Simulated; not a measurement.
Runs of the program on LaTe. The structure is cubic, space group Fm-3m (No. 225). The conventional cell has a = 6.436 Å, b = 6.436 Å, c = 6.436 Å, α = 90.00°, β = 90.00°, γ = 90.00°. La (site symmetry m-3m) has 6 Te at 3.22 Å as nearest neighbours. Te (site symmetry m-3m) is surrounded by 6 La at 3.22 Å.

| task | level | cell | cutoff (eV) | smearing | gap on the mesh (eV) | pressure (GPa) | relaxed volume (Å³/atom) |
| --- | --- | --- | --- | --- | --- | --- | --- |
| single point | PBE | as given | 163 | gaussian 0.017 eV | none | 1.4 | - |
| single point | PBE | as given | 163 | gaussian 0.021 eV | none | 1.4 | - |
| single point | PBE | as given | 163 | gaussian 0.014 eV | none | 1.4 | - |
| relaxation of cell and atoms | PBEsol+D3(BJ) | relaxed | - | fermi-dirac 0.05 eV | - | 0.0 | (a) |
| relaxation of cell and atoms | BLYP+D3(BJ) | relaxed | - | fermi-dirac 0.05 eV | - | 0.0 | 33.03 |

Alike in all rows: potentials or basis all-electron LAPW, scalar-relativistic; no spin polarisation; k mesh 7 × 7 × 7; basis error allowed 0.001 eV/atom.

Task: Estimate the missing entries.

Result: (a) 31.37.

A k mesh can miss the band edges, and the runs leave out spin-orbit coupling on La, Te.

A gap of «none» marks a metal or a gap under the smearing width.

Wall times with 2 atoms in the input: PBE single point (3 runs), 2.5 to 4.4 s each; BLYP+D3(BJ) cell relaxation, 12 s; PBEsol+D3(BJ) cell relaxation, 19 s. They ran on 2 threads of Arm Neoverse V1 or Intel Xeon Platinum 8488C (Sapphire Rapids). This isn't a like-for-like benchmark. The hosts were shared, and the program was a development build.
